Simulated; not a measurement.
Geometry optimisation: input, command and trajectory.

```yaml
crystal:
  lattice:
    - [-2.0755613232, 2.0755613232, 5.4819502428]
    - [2.0755613232, -2.0755613232, 5.4819502428]
    - [2.0755613232, 2.0755613232, -5.4819502428]
  atoms:
    - { symbol: Sr, position: [0.0, 0.0, 0.0] }
    - { symbol: As, position: [0.639472099, 0.639472099, 0.0] }
    - { symbol: As, position: [0.360527901, 0.360527901, 0.0] }
    - { symbol: Ru, position: [0.25, 0.75, 0.5] }
    - { symbol: Ru, position: [0.75, 0.25, 0.5] }
basis:
  ecutwfc: 420
kpoints:
  mp_grid: { grid: [12, 12, 12] }
hamiltonian:
  xc: pbe
scf:
  occupations: { method: gaussian, width: 0.1 }
output:
  forces: true
  stress: true
  eigenvalues: true
relax:
  adjacent_minimum: "off"
  f_tol: 0.01
  max_steps: 30
  cell: { stress_tol: 0.1, fix: [volume] }
```

```bash
dft run input.yaml --threads 2 --pin off --max-ram 5120MiB --backend cpu --events-out ev --progress --plain --runs-dir out
```

These are results of DFT PBE, scalar-relativistic, plane waves, PAW, not measurements.

The volume is held at 0.94 times that of the relaxed cell.

Of 4 frames 3 are shown, positions in Å and forces in eV/Å; the SCF threshold varies from step to step. Steps run on the plane waves of an earlier cell, with a Pulay correction in the pressure. The basis is chosen afresh for the last frame, the zero of the energies, and at times for earlier ones too; energy and pressure step there, also at an unchanged geometry.

```xyz
5
Lattice="-2.0756 2.0756 5.4820 2.0756 -2.0756 5.4820 2.0756 2.0756 -5.4820" Properties=species:S:1:pos:R:3:forces:R:3 pbc="T T T" step=1 free_energy_over_end_meV_per_atom=4.00 pressure_GPa=6.38
Sr    0.0000    0.0000    0.0000    0.0000    0.0000    0.0000
As    0.0000    0.0000    7.0111    0.0000    0.0000   -0.4099
As    0.0000    0.0000    3.9528    0.0000    0.0000    0.4099
Ru    2.0756    0.0000    2.7410    0.0000    0.0000    0.0000
Ru    0.0000    2.0756    2.7410    0.0000    0.0000    0.0000
5
Lattice="-2.0870 2.0870 5.4219 2.0870 -2.0870 5.4219 2.0870 2.0870 -5.4219" Properties=species:S:1:pos:R:3:forces:R:3 pbc="T T T" step=2 free_energy_over_end_meV_per_atom=0.36 pressure_GPa=4.47
Sr    0.0000    0.0000    0.0000    0.0000    0.0000    0.0000
As    0.0000    0.0000    6.9036    0.0000    0.0000    0.0537
As    0.0000    0.0000    3.9402    0.0000    0.0000   -0.0537
Ru    2.0870    0.0000    2.7109    0.0000    0.0000    0.0000
Ru    0.0000    2.0870    2.7109    0.0000    0.0000    0.0000
5
Lattice="-2.0939 2.0939 5.3863 2.0939 -2.0939 5.3863 2.0939 2.0939 -5.3863" Properties=species:S:1:pos:R:3:forces:R:3 pbc="T T T" step=4 free_energy_over_end_meV_per_atom=0.00 pressure_GPa=4.22
Sr    0.0000    0.0000    0.0000    0.0000    0.0000    0.0000
As    0.0000    0.0000    6.8597    0.0000    0.0000    0.0057
As    0.0000    0.0000    3.9129    0.0000    0.0000   -0.0057
Ru    2.0939    0.0000    2.6931    0.0000    0.0000    0.0000
Ru    0.0000    2.0939    2.6931    0.0000    0.0000    0.0000
```

Time: 91 s on 2 threads of Arm Neoverse V1 (shared host), peak memory 0.74 GiB.